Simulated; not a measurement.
# ErS (Fm-3m): settings compared, part 2 of 2

### 3 Relaxation of cell and atoms, PBE, collinear spin, ferromagnetic start

The input, input.yaml:

```yaml
crystal:
  lattice:
    - [0.0, 2.721, 2.721]
    - [2.721, 0.0, 2.721]
    - [2.721, 2.721, 0.0]
  atoms:
    - { symbol: Er, position: [0.0, 0.0, 0.0], spin: 3.0 }
    - { symbol: S, position: [0.5, 0.5, 0.5] }
hamiltonian:
  xc: pbe
  pseudopotentials: { kind: paw }
magnetization:
  spin_polarized: true
kpoints:
  mp_grid: { grid: [6, 6, 6] }
scf:
  occupations: { method: fermi_dirac, width: 0.05 }
output:
  forces: true
  stress: true
  eigenvalues: true
  write_density: true
  write_potential: true
  elf: true
  volumetric_format: npy
relax:
  f_tol: 0.01
  max_steps: 40
  cell: { stress_tol: 0.05 }
```

Potentials or basis: built-in PAW.

The run is started by

```sh
> dft run input.yaml --threads 2 --pin off --max-ram 5632MiB --backend cpu --events-out ev --progress --plain --runs-dir out
```

The program printed:

```text
Warning: RAYON_NUM_THREADS=2 ignored (pool sized by the plan → 2); use --threads N
Engine: dft, x86_64-unknown-linux-gnu
Pseudopotentials: kind: paw
Pseudopotential: Er, paw, valence charge 22, recommended cutoff 420 eV (normal), Er.paw
Pseudopotential: S, paw, valence charge 6, recommended cutoff 420 eV (normal), S.paw
Functional definition: PBE
  parameter kappa = 0.804
  parameter beta = 0.06672455060314922
  exchange = pbe_x(kappa = kappa, mu = beta*pi^2/3)
  correlation = pbe_c(beta = beta)
Crystal: 2 atoms, lattice volume = 40.292 Å³
Basis set: ecut = 420 eV, 749 PW (Γ), exchange–correlation on 54×54×54 points (8 copies of the dense FFT grid, shifted against one another)
Bands: 20, of which v1, the nominal top of the filled ones, is band 14 counted from 1 (13 counted from 0)
Symmetry: 48 space group operations
Space group: Fm-3m (ITA 225), of the structure as read, at distance tolerance 3.4e-5 Å
Magnetic group: BNS 225.116 (UNI 1618), of the structure as read, at distance tolerance 3.4e-5 Å
k-points: 16 of 216
Non-local potential: Er, projectors of the file, l = 0: 3, l = 1: 2, l = 2: 2, l = 3: 3
Non-local potential: S, projectors of the file, l = 0: 2, l = 1: 2, l = 2: 2
PAW form: soft (Blöchl's): semilocal exchange-correlation on the pseudo side does not see the compensation charge
PAW one-centre angular grid: Er, 590 points (default); XC on 64 Gauss nodes
PAW one-centre angular grid: S, 110 points (default); XC on 64 Gauss nodes
Initial density: superposition of atomic densities (chi_scale 0.1, normalization cell, long waves kept (reshape's long-wave potential 0.00 eV rms))
Starting moments: Σ|m| = 3 μB on 1 of 2 sites
Initial wavefunctions: pseudopotential atomic-orbital guess
Functional: x = pbe(κ = 0.804, μ = 0.2195149727645171), c = pbe(β = 0.06672455060314922)
iter 1 solved again at ethr=2.55e-3 eV; its pass at ethr=3.10e-3 eV (dr2=7.14e-1 eV) is discarded
[... 81 lines left out ...]
basis re-selected at this cell: Δ(F+E_penalty+E_count) = -5.679e-4 eV, ΔP = +0.002 GPa vs the last step (what re-selecting the basis moved, of the pressure what is left beyond the Pulay correction that the steps carried, after the strain that the cell walked since its last selection, with what the two solves' SCF thresholds leave and, on support functions, any second-order correction that the steps lacked; it is no measure of the basis error at this ecutwfc). This SCF's stress stands 1.53e-2 GPa from its target on what of the cell is left free (relax.cell.stress_tol is 5.00e-2 GPa) and its largest allowed force component is 2.28e-30 eV/Å (relax.f_tol is 1.00e-2 eV/Å): within both
SCF converged after 10 iterations
Magnetization: 2.2963 μB (15.1482 up, 12.8518 down)
Absolute magnetization: 2.4240 μB (∫|ρ↑−ρ↓|, with the PAW one-centre terms)
Spin contamination: 0.0618 ħ² per cell (⟨S²⟩ above its minimum at these occupations)
Per-site moments (μB) at R_I (Å): [(2.3524767243097195, 1.1499072840775244), (-0.0034257072443993936, 1.1499072840775244)]
Free energy (F): -12993.413807 eV
Harris-Foulkes:  -12993.413807 eV  (|F-HF|=0.00e0)
Internal energy: -12993.339382 eV  (E = F + TS)
E sigma→0 (E₀):  -12993.376595 eV
Entropy (-TS):   -0.074425 eV (-37.213 meV/atom)
Fermi energy:    13.102267 eV
--- Per-component energies (eV) ---
  E_band       = 57.361148
  E_kinetic    = 485.673960
  E_local      = -4744.886182  (includes V_loc(G=0)·N_el)
  E_nonlocal   = 707.149626
  E_hartree    = 2035.878004
  E_xc         = -293.457164
  E_vxc        = -317.113554  (∫ρ·V_xc dr)
  E_paw        = -7733.374505  (= ΣΔE_a)
  E_vpaw       = -145.218772  (= ΣTr[D̂ρ^β])
  E_aug_tail   = 0.000003  (compensation charges beyond the density's cutoff)
  E_ewald      = -3450.323123
  E_smearing   = -0.074425  (= −TS)
  E_closure    = 0.000000  (closes the sum)
  Σ components = -12993.413807   (vs F -12993.413807, Δ=0.00e0)
--- Forces (eV/Å), atoms counted from 1 ---
  atom   1  Er    -0.00000000     0.00000000     0.00000000
  atom   2  S      0.00000000    -0.00000000     0.00000000
  max |Σ_I F_I| component: 4.17e-30 eV/Å
--- Stress (GPa, compression-positive) ---
        0.015331      -0.000000      -0.000000
       -0.000000       0.015331      -0.000000
       -0.000000       0.000000       0.015331
  P = ⅓ Tr σ = 0.0153 GPa (0.153 kbar)
--- Band table (eV; the first three rows and the last of 32) ---
  k-point 0 ↑: bands = ["-36.3218", "-10.4309", "-10.4309", "-10.4309", "-1.4341", "9.6922", "9.6922", "9.6922", "10.2960", "11.3453", "11.3453", "11.3453", "11.5358", "11.5358", "11.5358", "14.1272", "14.1272", "14.1272", "14.4017", "15.0838"]
  k-point 1 ↑: bands = ["-36.3190", "-10.5182", "-10.4375", "-10.4375", "-1.1578", "8.7908", "9.4126", "9.4126", "10.3055", "11.1319", "11.2132", "11.2132", "11.3174", "11.3174", "11.3462", "14.2693", "14.6889", "14.6889", "15.8594", "16.1872"]
  k-point 2 ↑: bands = ["-36.3135", "-10.6846", "-10.4508", "-10.4508", "-0.5593", "7.2746", "8.8700", "8.8700", "10.3315", "10.9298", "10.9586", "10.9586", "11.2746", "11.2746", "11.3479", "14.9021", "16.0822", "16.0822", "17.6586", "18.4832"]
  k-point 15 ↓: bands = ["-35.2955", "-9.9634", "-9.8805", "-9.8575", "-0.5713", "8.3625", "8.5195", "8.8681", "12.3435", "12.3837", "12.5012", "12.9315", "13.0467", "13.1232", "13.5310", "13.9304", "16.5703", "16.8213", "18.1047", "18.8722"]
--- Relaxed structure (4 steps of the walk, 4 accepted, 1 SCFs on fresh bases) ---
  F+E_penalty+E_count = -12993.41380736 eV   max|allowed force component| = 2.276e-30 eV/Å   (the final SCF, on the basis selected at the relaxed cell)
  cell:  # Å, volume = 43.3258 Å³
    - [5.860834434491006e-34, 2.7876540220061194, 2.7876540220061194]
    - [2.7876540220061194, 2.1655331139806255e-33, 2.7876540220061194]
    - [2.7876540220061194, 2.7876540220061194, 3.210200040390329e-33]
  atoms:
    - { symbol: Er, position: [6.635646170027308e-36, -8.847528226702456e-36, -1.9169644491182021e-35] }
    - { symbol: S, position: [0.5, 0.5, 0.5] }
```

rho_z.tsv:

```text
# z_ang	rho[e/angstrom^3]	rho_spin[e/angstrom^3]
# format = dft-planar-average/11
# lattice	0.000000000	2.787654022	2.787654022
# lattice	2.787654022	0.000000000	2.787654022
# lattice	2.787654022	2.787654022	0.000000000
# sites	2
# site	68	-0.000000000	-0.000000000	-0.000000000
# site	16	2.787654022	2.787654022	2.787654022
0.000000	1.754225e0	2.427555e-1
0.146013	1.643735e0	2.244988e-1
0.292025	1.362499e0	1.752796e-1
0.438038	1.021702e0	1.121123e-1
0.584050	7.198254e-1	5.704219e-2
0.730063	5.039625e-1	2.285447e-2
[... 19 lines left out ...]
3.650313	1.362499e0	1.752796e-1
3.796326	1.643735e0	2.244988e-1
```

v_z.tsv:

```text
# z_ang	v_es[eV]	v_tot_up[eV]	v_tot_dn[eV]
# format = dft-planar-average/11
# xc	pbe
# density_cutoff_ev	1680
# datasets	Er=:simpson_from_first_knot:soft	S=:simpson_from_first_knot:soft
# lattice	0.000000000	2.787654022	2.787654022
# lattice	2.787654022	0.000000000	2.787654022
# lattice	2.787654022	2.787654022	0.000000000
# sites	2
# site	68	-0.000000000	-0.000000000	-0.000000000
# site	16	2.787654022	2.787654022	2.787654022
0.000000	1.606084e0	-9.430244e0	-9.501976e0
0.146013	1.811813e0	-9.195753e0	-9.250993e0
0.292025	2.418905e0	-8.497933e0	-8.517189e0
0.438038	3.386174e0	-7.370721e0	-7.363065e0
0.584050	4.628331e0	-5.914146e0	-5.907768e0
0.730063	6.008880e0	-4.308774e0	-4.327224e0
[... 19 lines left out ...]
3.650313	2.418905e0	-8.497933e0	-8.517189e0
3.796326	1.811813e0	-9.195753e0	-9.250993e0
```

It took 5.7 s on 2 threads of Intel Xeon Platinum 8488C (Sapphire Rapids), shared host; peak memory 0.41 GiB.

What came out:

- Free energy: -12993.4138 eV
- Relaxed volume: 21.66 Å³/atom
- Relaxed cell: a = 3.942 Å, b = 3.942 Å, c = 3.942 Å, α = 60.00°, β = 60.00°, γ = 60.00°
- Space group after relaxing (to 0.05 Å): Fm-3m (No. 225)
- Energy gained by relaxing: 25.2 meV/atom
- Ionic steps: 5
- Pressure after relaxing: 0.0 GPa
- Band gap on the k mesh: none (metal or under the smearing width)
- Net moment: 2.30 μB per cell
- Absolute moment: 2.42 μB per cell
- Site moments: Er +2.35; S -0.00 μB

Step by step:
```
step  energy change (eV)  largest force (eV/Å)  volume (Å³)
   1              0.0000                0.0000        40.29
   2             -0.0416                0.0000        44.67
   3             -0.0496                0.0000        43.49
   4             -0.0498                0.0000        43.33
   5             -0.0503                0.0000        43.33
```

Final structure:
```cif
data_structure
_symmetry_space_group_name_H-M 'P 1'
_symmetry_Int_Tables_number 1
_cell_length_a 3.9423
_cell_length_b 3.9423
_cell_length_c 3.9423
_cell_angle_alpha 60.000
_cell_angle_beta 60.000
_cell_angle_gamma 60.000
_cell_volume 43.33
loop_
_atom_site_label
_atom_site_type_symbol
_atom_site_fract_x
_atom_site_fract_y
_atom_site_fract_z
_atom_site_occupancy
Er1 Er 0.00000 0.00000 0.00000 1
S1 S 0.50000 0.50000 0.50000 1
```

Levels at points of the mesh, in eV from the Fermi level:
Spin up:
| k point | band 11 | band 12 | band 13 | band 14 | band 15 | band 16 | band 17 | band 18 | band 19 | band 20 |
| --- | --- | --- | --- | --- | --- | --- | --- | --- | --- | --- |
| (0.00, 0.00, 0.00) | -1.76 | -1.76 | -1.57 | -1.57 | -1.57 | 1.02 | 1.02 | 1.02 | 1.30 | 1.98 |
| (0.00, 0.00, -0.50) | -2.20 | -2.20 | -1.84 | -1.84 | -1.75 | 2.86 | 3.84 | 4.25 | 4.25 | 6.70 |
| (0.00, -0.50, -0.50) | -2.08 | -2.08 | -1.83 | -1.63 | -1.63 | -1.21 | 3.04 | 3.32 | 5.46 | 5.46 |
Spin down:
```tsv
k point	band 10	band 11	band 12	band 13	band 14	band 15	band 16	band 17
(0.00, 0.00, 0.00)	-0.62	-0.62	0.26	0.34	0.34	0.34	1.11	1.11
(0.00, 0.00, -0.50)	-0.74	-0.62	-0.14	-0.01	-0.01	0.38	2.97	3.98
(0.00, -0.50, -0.50)	-0.71	-0.59	-0.59	-0.04	0.12	0.12	0.43	3.12
```

Caveat: the magnetic or orbital state may not be the lowest; the plane-wave basis is chosen anew once the cell has moved, so the energies of steps on either side of that aren't comparable; spin-orbit coupling is left out, which moves the levels of the heavy elements; without U or exact exchange the f levels are misplaced, which can close gaps and shift moments and volumes.
